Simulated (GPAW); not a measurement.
Write an ASE script for GPAW 26.7.0 that does the following.

- Task: single point
- Functional: PBE
- Potentials or basis: GPAW PAW data sets (gpaw-data 1.2.1)
- Cutoff: 800 eV
- Basis: pw
- k mesh: 9 × 9 × 7
- Occupations: gaussian, width 0.1 eV
- Spin: no spin polarisation
- Maxiter: 150

The structure of CdO2 lies in CdO2.xyz:

```xyz
3
Lattice="3.4762295762 0.0000000000 0.0000000000 -1.7381147881 3.0105031223 0.0000000000 0.0000000000 0.0000000000 4.1480760000" Properties=species:S:1:pos:R:3 pbc="T T T"
Cd     0.0000000000      0.0000000000      0.0000000000
O     -0.0000000002      2.0070020816      1.0130389726
O      1.7381147883      1.0035010407      3.1350370274
```

The cell comes from a database or a generator and needn't be the stable form of this composition.

These files were run (other wordings do the same):

run.py

```python
from ase.dft.bandgap import bandgap
from ase.io import read, write
from ase.units import GPa
from gpaw import GPAW, PW

atoms = read('CdO2.xyz')

calc = GPAW(mode=PW(800),
            xc='PBE',
            kpts={'size': (9, 9, 7), 'gamma': True},
            occupations={'name': 'methfessel-paxton', 'order': 0, 'width': 0.1},
            nbands=22,
            convergence={'density': 1e-05, 'energy': 1e-05},
            maxiter=150,
            txt='gpaw.txt')
atoms.calc = calc
energy = atoms.get_potential_energy()
forces = atoms.get_forces()
stress = atoms.get_stress()
calc.write('gs.gpw')
write('result.traj', atoms)
print(f'Energy: {energy:.6f} eV')
print('Forces (eV/A):')
print(forces.round(4))
print('Stress (GPa):', (stress / GPa).round(3))
print('Fermi level:', round(calc.get_fermi_level(), 4), 'eV')
print(f'Gap: {bandgap(calc)[0]:.4f} eV, direct: {bandgap(calc, direct=True)[0]:.4f} eV')
```

Potentials or basis: GPAW PAW data sets (gpaw-data 1.2.1), pw.

Launch:

```console
$ OMP_NUM_THREADS=1 python run.py
```

It gave:

| Quantity | Value |
| --- | --- |
| Pressure | -6.2 GPa |
| Largest force | 0.133 eV/Å |
| Band gap on the k mesh | none (metal or under the smearing width) |

Run time: 64 s on 1 thread of Arm Neoverse V1, on a shared host, peak memory 0.23 GiB.
